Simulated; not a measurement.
## Run times of several calculations on Nb₂O₅

Cell: 14 atoms, space group P2_1/m, a = 6.803 Å, b = 3.857 Å, c = 7.826 Å, α = 90.00°, β = 90.12°, γ = 90.00°.

All runs are DFT with the program on 1 thread of Intel Xeon 6975P-C (Granite Rapids) (x86_64; 44 cores open to the job, memory cap 2.5 GiB, no GPU), a shared host.

Q: Rank the runs by wall time, shortest first.
A. single point, PBE, 420 eV, 3×5×3 k-points, smearing 0.02 eV
B. relaxation of the ions, PBE, 420 eV, 3×5×3 k-points, smearing 0.02 eV
C. single point at relaxed positions, r2SCAN, 500 eV, 3×5×3 k-points, smearing 0.02 eV

A: A (12 s, 0.57 GiB), C (22 s, 0.95 GiB), B (43 s, 0.56 GiB).
